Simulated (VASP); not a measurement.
# AlH3O3 (P-1) in VASP: electric field gradients with PBE

Aim: the electric field gradients of AlH3O3 with PBE.

Program: VASP 6.6.1. These are calculated values, not measurements. Logs are shortened: lines on timing, memory, paths and dates and some standing lists are left out, and cuts for length are marked.

### Step 1. The crystal as given

The typed cell holds 28 atoms: a = 5.060 Å, b = 6.285 Å, c = 7.038 Å, α = 83.38°, β = 80.89°, γ = 81.41°.

The cell comes from a database or a generator and needn't be the stable form of this composition.

### Step 2. Electric field gradients, PBE

Input file INCAR:

```
  PREC = Accurate
  ENCUT = 520
  EDIFF = 1E-8
  ISMEAR = -1
  SIGMA = 0.02
  LREAL = Auto
  LASPH = True
  NELM = 100
  ALGO = Fast
  ISIF = 2
  LWAVE = False
  LCHARG = False
  GGA = PE
  LEFG = True
  NBANDS = 68
```

Input file KPOINTS:

```
Automatic mesh
0
Gamma
  5 4 4
```

Input file POSCAR:

```
AlH3O3
1.0
    5.0597210000      0.0000000000      0.0000000000
    0.9389400000      6.2148020000      0.0000000000
    1.1144050000      0.6516600000      6.9186950000
Al H O
4 12 12
Direct
    0.0192430000      0.6650770000      0.3362600000
    0.5302610000      0.8352460000      0.1658030000
    0.9807570000      0.3349230000      0.6637400000
    0.4697390000      0.1647540000      0.8341970000
    0.8803470000      0.9210620000      0.8787140000
    0.3600260000      0.5200230000      0.1132610000
    0.1196530000      0.0789380000      0.1212860000
    0.2191580000      0.2674650000      0.3219330000
    0.2349770000      0.9716870000      0.6219210000
    0.6399740000      0.4799770000      0.8867390000
    0.4043780000      0.6940850000      0.4989630000
    0.7808420000      0.7325350000      0.6780670000
    0.7650230000      0.0283130000      0.3780790000
    0.2062200000      0.5407440000      0.8733340000
    0.5956220000      0.3059150000      0.5010370000
    0.7937800000      0.4592560000      0.1266660000
    0.6993910000      0.1991270000      0.5833550000
    0.1781610000      0.3783480000      0.4139750000
    0.7541480000      0.5711730000      0.2171150000
    0.8218390000      0.6216520000      0.5860250000
    0.2709970000      0.6683920000      0.0945330000
    0.3006090000      0.8008730000      0.4166450000
    0.7290030000      0.3316080000      0.9054670000
    0.8125090000      0.9372410000      0.2685760000
    0.1874910000      0.0627590000      0.7314240000
    0.3108200000      0.1027900000      0.1013950000
    0.6891800000      0.8972100000      0.8986050000
    0.2458520000      0.4288270000      0.7828850000
```

Potentials or basis: VASP PAW PBE potentials, release 64 (Al, H, O).

The run is started by

```
> cat potpaw_PBE.64/Al/POTCAR potpaw_PBE.64/H/POTCAR potpaw_PBE.64/O/POTCAR > POTCAR
> mpirun -np 1 vasp_std > vasp.out
```

OUTCAR:

```text
PREC = Accurate
   ENCUT = 520
   EDIFF = 1E-8
   ISMEAR = -1
   LREAL = Auto
   LASPH = True
   NELM = 100
   ISIF = 2
   GGA = PE

 ion  position               nearest neighbor table
   1  0.019  0.665  0.336-  19 1.89  20 1.89  18 1.92  24 1.92  22 1.95  21 1.96   3 2.92   2 2.93
                             2 2.97
   2  0.530  0.835  0.166-  19 1.90  24 1.92  26 1.92  27 1.94  21 1.95  22 1.96   1 2.93   4 2.96
                             1 2.97
   3  0.981  0.335  0.664-  28 1.89  18 1.89  20 1.92  25 1.92  17 1.95  23 1.96   1 2.92   4 2.93
                             4 2.97
   4  0.470  0.165  0.834-  28 1.90  25 1.92  27 1.92  26 1.94  23 1.95  17 1.96   3 2.93   2 2.96
                             3 2.97
   5  0.880  0.921  0.879-  27 0.99
   6  0.360  0.520  0.113-  21 0.98
   7  0.120  0.079  0.121-  26 0.99
   8  0.219  0.267  0.322-  18 0.98
   9  0.235  0.972  0.622-  25 0.99
  10  0.640  0.480  0.887-  23 0.98
  11  0.404  0.694  0.499-  22 0.98
  12  0.781  0.733  0.678-  20 0.98
  13  0.765  0.028  0.378-  24 0.99
  14  0.206  0.541  0.873-  28 0.98
  15  0.596  0.306  0.501-  17 0.98
  16  0.794  0.459  0.127-  19 0.98
  17  0.699  0.199  0.583-  15 0.98   3 1.95   4 1.96
  18  0.178  0.378  0.414-   8 0.98   3 1.89   1 1.92
  19  0.754  0.571  0.217-  16 0.98   1 1.89   2 1.90
  20  0.822  0.622  0.586-  12 0.98   1 1.89   3 1.92
  21  0.271  0.668  0.095-   6 0.98   2 1.95   1 1.96
  22  0.301  0.801  0.417-  11 0.98   1 1.95   2 1.96
  23  0.729  0.332  0.905-  10 0.98   4 1.95   3 1.96
  24  0.813  0.937  0.269-  13 0.99   2 1.92   1 1.92
  25  0.187  0.063  0.731-   9 0.99   4 1.92   3 1.92
  26  0.311  0.103  0.101-   7 0.99   2 1.92   4 1.94
  27  0.689  0.897  0.899-   5 0.99   4 1.92   2 1.94
  28  0.246  0.429  0.783-  14 0.98   3 1.89   4 1.90

  LATTYP: Found a triclinic cell.
 ALAT       =    16.4251080740
 B/A-ratio  =     0.6749587203
 C/A-ratio  =     1.3115737246
 COS(alpha) =     0.0050042116
 COS(beta)  =     0.5936274739
 COS(gamma) =     0.8057871438

  Lattice vectors:

 A1 = (   7.1271570000, -13.0812640000,  -6.9186950000)
 A2 = (   9.1805020000,  -6.2148020000,   0.0000000000)
 A3 = (  -9.1664110000, -13.7329240000, -13.8373900000)

Analysis of symmetry for initial positions (statically):
=====================================================================
 Subroutine PRICEL returns:
 Original cell was already a primitive cell.

 Routine SETGRP: Setting up the symmetry group for a
 triclinic supercell.

 Subroutine GETGRP returns: Found  2 space group operations
 (whereof  2 operations were pure point group operations)
 out of a pool of  2 trial point group operations.

The static configuration has the point symmetry S_2 .

Analysis of symmetry for dynamics (positions and initial velocities):
=====================================================================
 Subroutine PRICEL returns:
 Original cell was already a primitive cell.

 Routine SETGRP: Setting up the symmetry group for a
 triclinic supercell.

 Subroutine GETGRP returns: Found  2 space group operations
 (whereof  2 operations were pure point group operations)
 out of a pool of  2 trial point group operations.

The dynamic configuration has the point symmetry S_2 .

 Subroutine INISYM returns: Found  2 space group operations
 (whereof  2 operations are pure point group operations),
 and found     1 'primitive' translations

----------------------------------------------------------------------------------------

                                     Primitive cell

  volume of cell :     217.5595

  direct lattice vectors                    reciprocal lattice vectors
     5.059721000  0.000000000  0.000000000     0.197639356 -0.029859599 -0.029021655
     0.938940000  6.214802000  0.000000000     0.000000000  0.160906172 -0.015155476
     1.114405000  0.651660000  6.918695000     0.000000000  0.000000000  0.144535928

  length of vectors
     5.059721000  6.285329922  7.038103421     0.201978135  0.161618330  0.144535928

  position of ions in fractional coordinates (direct lattice)
     0.019243000  0.665077000  0.336260000
     0.530261000  0.835246000  0.165803000
     0.980757000  0.334923000  0.663740000
     0.469739000  0.164754000  0.834197000
     0.880347000  0.921062000  0.878714000
[... 118 lines left out ...]
   ISTART =      0    job   : 0-new  1-cont  2-samecut
   ICHARG =      2    charge: 1-file 2-atom 10-const
   ISPIN  =      1    spin polarized calculation?
   LNONCOLLINEAR =      F non collinear calculations
   LSORBIT =      F    spin-orbit coupling
   LASPH  =      T    aspherical Exc in radial PAW
   ENCUT  =  520.0 eV  38.22 Ry    6.18 a.u.   9.41 11.69 13.09*2*pi/ulx,y,z
   NELM   =    100;   NELMIN=  2; NELMDL= -5     # of ELM steps
   EDIFF  = 0.1E-07   stopping-criterion for ELM
   LREAL  =      T    real-space projection
   EDIFFG = 0.1E-06   stopping-criterion for IOM
   NSW    =      0    number of steps for IOM
   IBRION =     -1    ionic relax: 0-MD 1-quasi-New 2-CG
   NFREE  =      0    steps in history (QN), initial steepest desc. (CG)
   ISIF   =      2    stress and relaxation
   ISYM   =      2    0-nonsym 1-usesym 2-fastsym
   POTIM  = 0.5000    time-step for ionic-motion
   TEBEG  =    0.0;   TEEND  =   0.0 temperature during run
   PSTRESS=    0.0 pullay stress
   NELECT =      96.0000    total number of electrons
   NUPDOWN=      -1.0000    fix difference up-down
   EMIN   =  10.00;   EMAX   =-10.00  energy-range for DOS
   EFERMI =   0.00;   METHOD = LEGACY
   ISMEAR =    -1;   SIGMA  =   0.02  broadening in eV -4-tet -1-fermi 0-gaus
   EFERMI_NEDOS =   21; number of points for ismear=-14 and -15
   IALGO  =     68    algorithm
   IMIX   =      4    mixing-type and parameters
     AMIX     =   0.40;   BMIX     =  1.00
     AMIX_MAG =   1.60;   BMIX_MAG =  1.00
  volume/ion in A,a.u.               =       7.77        52.43
  Fermi-wavevector in a.u.,A,eV,Ry     =   1.246348  2.355256 21.135054  1.553383
  Thomas-Fermi vector in A             =   2.380529
   LORBIT       =      0    0 simple, 1 ext, 2 COOP (PROOUT), +10 PAW based schemes
   GGA     = PE    functional components
   LHFCALC =     F    Hartree Fock is set to
   AEXX    =    0.0000 exact exchange contribution
   IVDW    =     0    specifies the selected vdW correction
   LEPSILON=     F    determine dielectric tensor
   LRPA    =     F    only Hartree local field effects (RPA)
 non-spin polarized calculation
 RMM-DIIS sequential band-by-band and
  energy-cutoff  :      520.00
  volume of cell :      217.56
 maximum number of plane-waves:      5884
 NGX is ok and might be reduce to    40
   NGX = 19   NGY = 23   NGZ = 27

 number of electron      96.0000027 magnetization

 Free energy of the ion-electron system (eV)
  ---------------------------------------------------
  ext. energy  EPLUGINS =         0.00000000
  ---------------------------------------------------
  free energy    TOTEN  =      -163.47837142 eV

  energy without entropy =     -163.47837142  energy(sigma->0) =     -163.47837142

 E-fermi :   1.5063     XC(G=0):  -9.6521

 val. band max:        1.0295107852   @ k =   0.4000  -0.0000   0.5000
 cond. band min:       6.1300690455   @ k =   0.0000   0.0000   0.0000
 fundamental gap:      5.1005582603
 Fermi energy:         1.5062618853

 k-point     1 :       0.0000    0.0000    0.0000
  band No.  band energies     occupation
      1     -18.0514      2.00000
      2     -17.2585      2.00000
      3     -16.9854      2.00000
      4     -16.9097      2.00000
      5     -16.7824      2.00000
      6     -16.6015      2.00000
[... 1501 lines left out ...]
     59      11.6499      0.00000
     60      11.9672      0.00000

 [... further k-points ...]

 [bands above 60 left out]

------------------------ aborting loop because EDIFF is reached ----------------------------------------

  FORCE on cell =-STRESS in cart. coord.  units (eV):
  Direction    XX          YY          ZZ          XY          YZ          ZX
  --------------------------------------------------------------------------------------
  -------------------------------------------------------------------------------------
  Total       -0.0489914     -0.1593936     -0.1548069     -0.0297006     -0.0780578      0.0568465
  in kB       -0.3607883     -1.1738249     -1.1400469     -0.2187245     -0.5748422      0.4186360
  external PRESSURE =      -0.8915533 kB  Pullay stress =       0.0000000 kB

 VOLUME and BASIS-vectors are now :
 -----------------------------------------------------------------------------
  energy-cutoff  :      520.00
  volume of cell :      217.56
      direct lattice vectors                 reciprocal lattice vectors
     5.059721000  0.000000000  0.000000000     0.197639356 -0.029859599 -0.029021655
     0.938940000  6.214802000  0.000000000     0.000000000  0.160906172 -0.015155476
     1.114405000  0.651660000  6.918695000     0.000000000  0.000000000  0.144535928

 POSITION                                       TOTAL-FORCE (eV/Angst)
 -----------------------------------------------------------------------------------
      1.09656      4.35245      2.32648         0.010312      0.000827      0.000205
      3.65199      5.29894      1.14714         0.012550      0.005258      0.006615
      6.01650      2.51401      4.59221        -0.010312     -0.000827     -0.000205
      3.46108      1.56753      5.77155        -0.012550     -0.005258     -0.006615
      6.29838      6.29684      6.07955        -0.015096      0.007804     -0.018296
      2.43612      3.30565      0.78362         0.004956     -0.002132     -0.006418
[... 20 lines left out ...]
      5.33089      6.16157      6.21717         0.017234      0.008437     -0.007985
      2.51904      3.17525      5.41654        -0.009252      0.021832      0.022745
 -----------------------------------------------------------------------------------
    total drift:                               -0.000000      0.000000     -0.000000

  FREE ENERGIE OF THE ION-ELECTRON SYSTEM (eV)
  ---------------------------------------------------
  free  energy   TOTEN  =      -163.4783714203 eV

  energy  without entropy=     -163.4783714203  energy(sigma->0) =     -163.47837142

 Electric field gradients (V/A^2)
---------------------------------------------------------------------
 ion       V_xx      V_yy      V_zz      V_xy      V_xz      V_yz
---------------------------------------------------------------------
   1      -2.002     1.529     0.473     1.092    -1.187    -0.252
   2      -2.598    -2.480     5.078     3.824    -2.376     4.470
   3      -2.002     1.529     0.473     1.092    -1.187    -0.252
   4      -2.598    -2.480     5.078     3.824    -2.376     4.470
   5      33.576   -16.812   -16.764     6.089    -6.548    -1.107
   6     -12.963    32.113   -19.151   -18.851     1.741    -6.591
[... 20 lines left out ...]
  27      97.613   -56.209   -41.404     3.080   -27.297   -19.559
  28     -45.322    54.852    -9.531   -13.735    26.439    87.221
---------------------------------------------------------------------

 Electric field gradients after diagonalization (V/A^2)
 (convention: |V_zz| > |V_xx| > |V_yy|)
----------------------------------------------------------------------
 ion       V_xx      V_yy      V_zz     asymmetry (V_yy - V_xx)/ V_zz
----------------------------------------------------------------------
   1       2.079     0.606    -2.685       0.549
   2       7.189     0.969    -8.158       0.762
   3       2.079     0.606    -2.685       0.549
   4       7.189     0.969    -8.158       0.762
   5     -17.898   -17.250    35.149       0.018
   6     -20.483   -19.258    39.740       0.031
[... 20 lines left out ...]
  27     -70.808   -32.256   103.064       0.374
  28     -89.916   -25.811   115.727       0.554
----------------------------------------------------------------------

           NMR quadrupolar parameters

 Cq : quadrupolar parameter    Cq=e*Q*V_zz/h
 eta: asymmetry parameters     (V_yy - V_xx)/ V_zz
 Q  : nuclear electric quadrupole moment in mb (millibarn)
----------------------------------------------------------------------
 ion       Cq(MHz)       eta       Q (mb)
----------------------------------------------------------------------
   1      -0.006       0.549       1.000
   2      -0.020       0.762       1.000
   3      -0.006       0.549       1.000
   4      -0.020       0.762       1.000
   5       0.085       0.018       1.000
   6       0.096       0.031       1.000
[... 20 lines left out ...]
  27       0.249       0.374       1.000
  28       0.280       0.554       1.000
----------------------------------------------------------------------
```

Wall time 7 min (1 thread of Intel Xeon 6975P-C (Granite Rapids), shared host); peak memory 0.54 GiB.

What came out:

| Quantity | Value |
| --- | --- |
| Free energy | -163.4784 eV |
| Pressure | -0.1 GPa |
| Largest force | 0.036 eV/Å |
| Band gap on the k mesh | 5.10 eV, indirect (least direct gap 5.18 eV) |

Forces on the atoms (eV/Å):
```
Al   0.010  0.001  0.000
Al   0.013  0.005  0.007
Al  -0.010 -0.001  0.000
Al  -0.013 -0.005 -0.007
H   -0.015  0.008 -0.018
H    0.005 -0.002 -0.006
H    0.015 -0.008  0.018
H    0.010  0.020 -0.004
H   -0.018 -0.002  0.000
H   -0.005  0.002  0.006
H    0.019 -0.001  0.006
H   -0.010 -0.020  0.004
H    0.018  0.002  0.000
H    0.001 -0.008 -0.020
H   -0.019  0.001 -0.006
H   -0.001  0.008  0.020
O   -0.014  0.009 -0.016
O    0.000 -0.027 -0.023
O    0.009 -0.022 -0.023
O    0.000  0.027  0.023
O    0.018 -0.013  0.007
O    0.014 -0.009  0.016
O   -0.018  0.013 -0.007
O    0.010  0.018  0.020
O   -0.010 -0.018 -0.020
O   -0.017 -0.008  0.008
O    0.017  0.008 -0.008
O   -0.009  0.022  0.023
```

Stress tensor (GPa, compression positive):
```
-0.04 -0.02  0.04
-0.02 -0.12 -0.06
 0.04 -0.06 -0.11
```

Electric field gradients, principal values (V/Å²):
```tsv
atom	Vxx	Vyy	Vzz
1 Al	0.606	2.079	-2.685
2 Al	0.969	7.189	-8.158
3 Al	0.606	2.079	-2.685
4 Al	0.969	7.189	-8.158
5 H	-17.250	-17.898	35.149
6 H	-19.258	-20.483	39.740
7 H	-17.250	-17.898	35.149
8 H	-16.877	-18.774	35.651
9 H	-15.767	-17.192	32.959
10 H	-19.258	-20.483	39.740
11 H	-18.879	-19.045	37.925
12 H	-16.877	-18.774	35.651
13 H	-15.767	-17.192	32.959
14 H	-16.964	-19.597	36.560
15 H	-18.879	-19.045	37.925
16 H	-16.964	-19.597	36.560
17 O	-37.870	-69.574	107.444
18 O	-25.572	-85.523	111.095
19 O	-25.811	-89.916	115.727
20 O	-25.572	-85.523	111.095
21 O	-43.538	-72.879	116.417
22 O	-37.870	-69.574	107.444
23 O	-43.538	-72.879	116.417
24 O	-22.548	-75.207	97.755
25 O	-22.548	-75.207	97.755
26 O	-32.256	-70.808	103.064
27 O	-32.256	-70.808	103.064
28 O	-25.811	-89.916	115.727
```

Caveat: an odd mesh through Γ misses points on the zone boundary, where band edges often lie.
